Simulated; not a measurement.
AgAu under changes of volume

One of the cells (17.408 Å³/atom); the others are scaled copies at fixed shape and fractional positions:

```
Au Ag
1.0
     1.45759    0.84154    4.73064
    -1.45759    0.84154    4.73064
     0.00000   -1.68308    4.73064
Au Ag
1 1
Direct
  0.50000 0.50000 0.50000
  0.00000 0.00000 0.00000
```

The cell comes from a database or a generator and needn't be the stable form of this composition.

| Property | Result |
| --- | --- |
| Program | unnamed code |
| Functional | PBEsol |
| Potentials or basis | all-electron LAPW, scalar-relativistic |
| Cutoff | 242 eV (chosen from the basis error) |
| Basis error allowed | 0.001 eV/atom |
| k mesh | 11 × 11 × 11 |
| Occupations | fermi-dirac, width 0.05 eV |
| Spin | no spin polarisation |

```csv
volume (Å³/atom),energy over the lowest point (meV/atom),pressure (GPa)
16.364,5.13,4.1
16.712,0.00,0.7
17.060,1.70,-2.2
17.408,9.32,-4.8
17.756,?,?
18.104,39.29,-8.9
18.453,60.36,-10.5
```

What does the run at 17.756 Å³/atom give?

Energy over the lowest point 22.08 meV/atom; pressure -7.0 GPa.

Worked out: A Birch-Murnaghan fit of order 3 (a polynomial in V^(-2/3)) to the other rows has its minimum at 16.79 Å³/atom with B0 = V·E''(V) = 147 GPa and B' = 5.9 at fixed shape and positions, which overstates the stiffness. It gives 22.09 meV/atom at 17.756 Å³/atom, against the run's 22.08, and -dE/dV = -6.9 GPa, against -7.0.

Energies are extrapolated to zero smearing.

Cost: 7 timed runs behind this (PBEsol single point; inputs of 2 atoms) needed 1.7 to 2 min of wall time each (median 1.9 min), on one thread of Intel Xeon at 2.5 GHz (Skylake/Cascade Lake). Launch command: `dft run input.yaml --threads 1 --pin off --max-ram 3072MiB --backend cpu --events-out ev --progress --plain --runs-dir out`. The hosts were shared, so the times are rough. The program was a development build.
